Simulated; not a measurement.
Crystal: LaBi.

```xyz
2
Lattice="0.0000 3.2825 3.2825 3.2825 0.0000 3.2825 3.2825 3.2825 0.0000" Properties=species:S:1:pos:R:3 pbc="T T T"
Bi    3.2825    3.2825    3.2825
La    0.0000    0.0000    0.0000
```

| Item | Value |
| --- | --- |
| Program | unnamed code |
| Task | relaxation of cell and atoms |
| Functional | r2SCAN |
| Potentials or basis | built-in PAW |
| Cutoff | 500 eV (not typed: the program's choice for these potentials) |
| k mesh | 7 × 7 × 7 |
| Occupations | fermi-dirac, width 0.05 eV |
| Spin | no spin polarisation |

At the start: volume 35.37 Å³/atom.

**Question.** Where does the relaxation end?

**Answer.** It ends after 5 steps and the volume is 36.95 Å³/atom (+4.5 %); space group Fm-3m (No. 225, to 0.05 Å).

The path:
```tsv
step	energy change (eV)	largest force (eV/Å)	volume (Å³)
1	0.0000	0.0000	70.74
2	-0.0123	0.0000	76.14
3	-0.0228	0.0000	74.07
4	-0.0229	0.0000	73.91
5	-0.0235	0.0000	73.91
```

Final structure:
```
Bi La
1.0
     0.00000    3.33083    3.33083
     3.33083    0.00000    3.33083
     3.33083    3.33083    0.00000
Bi La
1 1
Direct
  0.50000 0.50000 0.50000
  0.00000 0.00000 0.00000
```

Caveat: the magnetic or orbital state may not be the lowest; the plane-wave basis is chosen anew once the cell has moved, so the energies of steps on either side of that aren't comparable; the PAW data sets come from PBE, with cores solved anew for the run's functional, which leaves a small shift of forces and pressure.

The r2SCAN cell relaxation behind this (2 atoms in its input) took 4.1 s (wall time) on 2 threads of AMD EPYC 9R45 (Zen 5), with a peak memory of 0.64 GiB. Command: `dft run input.yaml --threads 2 --pin off --max-ram 5632MiB --backend cpu --events-out ev --progress --plain --runs-dir out`. The host was shared, so the time is rough. The program was a development build.
